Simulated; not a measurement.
HfRu:

```xyz
2
Lattice="3.2330 0.0000 0.0000 0.0000 3.2330 0.0000 0.0000 0.0000 3.2330" Properties=species:S:1:pos:R:3 pbc="T T T"
Hf   -0.0171   -0.0347    0.0443
Ru    1.5897    1.6250    1.6150
```

The cell isn't the ideal one: atoms moved at random, drawn with an rms of 0.05 Å.

| Item | Value |
| --- | --- |
| Program | unnamed code |
| Task | relaxation of the atoms |
| Functional | LDA |
| Potentials or basis | all-electron LAPW, scalar-relativistic |
| Basis error allowed | 0.001 eV/atom |
| k mesh | 8 × 8 × 8 |
| Occupations | methfessel-paxton, width 0.2 eV |
| Spin | no spin polarisation |

At the start: volume 16.90 Å³/atom.

Question: Where does the relaxation end?

Answer: Over 4 steps the energy falls by 5.8 meV/atom; space group Pm-3m (No. 221, to 0.05 Å).

The path:
```csv
step,energy change (eV),largest force (eV/Å)
1,0.0000,0.3653
2,-0.0101,0.1305
3,-0.0116,0.0010
4,-0.0116,0.0010
```

Final structure:
```yaml
crystal:
  lattice:
    - [3.23300, 0.00000, 0.00000]
    - [0.00000, 3.23300, 0.00000]
    - [0.00000, 0.00000, 3.23300]
  atoms:
    - { symbol: Hf, position: [0.99323, 0.99593, 0.00664] }
    - { symbol: Ru, position: [0.49321, 0.49597, 0.50661] }
```

Time and hardware: the LDA relaxation behind this (2 atoms in its input) needed 8.4 min of wall time on one thread of Arm Neoverse V2, with a peak memory of 0.97 GiB. Command: `dft run input.yaml --threads 1 --pin off --max-ram 3072MiB --backend cpu --events-out ev --progress --plain --runs-dir out`. The host was shared, so the time is rough. The program was a development build.
